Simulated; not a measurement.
How much does the functional matter for the cell of NbGa₃?

The starting cell is an entry of the Crystallography Open Database, a measured cell (2023, 293 K):

```
Nb Ga
1.0
    -1.89650    1.89650    4.35245
     1.89650   -1.89650    4.35245
     1.89650    1.89650   -4.35245
Nb Ga
1 3
Direct
  0.00000 0.00000 0.00000
  0.50000 0.50000 0.00000
  0.75000 0.25000 0.50000
  0.25000 0.75000 0.50000
```

Atoms and cell were relaxed at zero pressure with plane-wave PAW DFT (one set of PAW datasets, made under PBE, for all functionals; 420 eV; 9×9×9 Γ-centred mesh, fermi-dirac occupations of width 0.100 eV; no spin polarisation, no spin-orbit coupling, no dispersion correction), keeping the symmetry (I4/mmm, No. 139).

How do the functionals compare with each other and with the entry?

The relaxed conventional cells:

| functional | a (Å) | c (Å) | volume (Å³/atom) | formation energy (eV/atom) |
| --- | --- | --- | --- | --- |
| LDA | 3.738 | 8.611 | 15.04 | -0.368 |
| PBEsol | 3.774 | 8.679 | 15.45 | -0.365 |
| PBE | 3.826 | 8.803 | 16.10 | -0.303 |
| the entry | 3.793 | 8.705 | 15.65 | – |

LDA gives the smallest volume and PBE the largest, 7.1 % more, the usual order, since LDA overbinds and PBE's gradient terms loosen the lattice. Against the entry's volume: LDA -3.9 %, PBEsol -1.3 %, PBE +2.9 %; PBEsol comes nearest. The formation energies span 0.06 eV an atom.

Caveats: each relaxation keeps the start's symmetry, so a distorted cell may lie lower; computed cells are at 0 K with fixed nuclei, while the entry holds thermal expansion, often some tenths of a per cent in volume and more in soft crystals; formation energies are at zero smearing against the elements' usual phases under the same functional, gases as free molecules, uncorrected.

Cost: 4 timed runs behind this (inputs of 4 atoms) needed 8 to 15 s of wall time each, on 2 threads of AMD EPYC 9R45 (Zen 5). Launch command: `dft run input.yaml --threads 2 --pin off --max-ram 5632MiB --backend cpu --events-out ev --progress --plain --runs-dir out`. The hosts were shared, and the program was a development build.
